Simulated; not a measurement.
**Does AlGaN2 in P3m1 form from AlN and GaN?**

Plane-wave DFT with scalar-relativistic PAW potentials, cutoff 420 eV, Γ-centred meshes chosen by cell and gap, Gaussian smearing with energies taken to zero width. Every cell was relaxed (cell and atoms) in a run of its own, within the symmetry of its start. Functional: LDA.

The ternary relaxed to P3m1, 4 atoms in the computed cell, a = 3.119 Å, c = 5.052 Å; sites (symmetry × multiplicity) Al 3m. × 1, Ga 3m. × 1, N 3m. × 1 + 3m. × 1.

Total energies hold large constants for each element; a whole number of eV per atom of each element is taken off below, which cancels in a balanced reaction.

| compound | lowest structure computed | structures tried | V (Å³/atom) | gap on mesh (eV) | E (eV per formula unit, common shift removed) |
| --- | --- | --- | --- | --- | --- |
| AlGaN2 | P3m1 | 2 | 10.64 | 3.09 | -3.9219 |
| AlN | P6_3mc | 2 | 10.21 | 4.42 | -2.8571 |
| GaN | P6_3mc | 3 | 11.05 | 2.13 | -1.0947 |

Task: Balance the reaction and work out its energy at 0 K.

Result: The balance is AlN + GaN → AlGaN2. ΔE = 0.030 eV per formula unit, 7.5 meV/atom, and the volume changes by 0.1 %. This form of the ternary lies above these binaries, so at 0 K it is at best metastable, by at least this much: a few tens of meV per atom are within reach of entropy at synthesis temperatures (k_BT is 86 meV at 1000 K), though mixing entropy favours a disordered solid solution, not this ordered cell. Against the elements it is bound by 1.23 eV/atom, many times the size of this reaction energy: the binaries together are bound more strongly still, and stability is decided by the small difference. A lower form of a binary that wasn't tried would raise the value, and a lower form of the ternary would lower it.

Run times: 6 timed runs behind this took 0.66 to 46 s of wall time each (median 19 s), on 1 to 4 threads of various AMD EPYC and Intel Xeon processors (where recorded). Some hosts were shared, and the program was a development build.
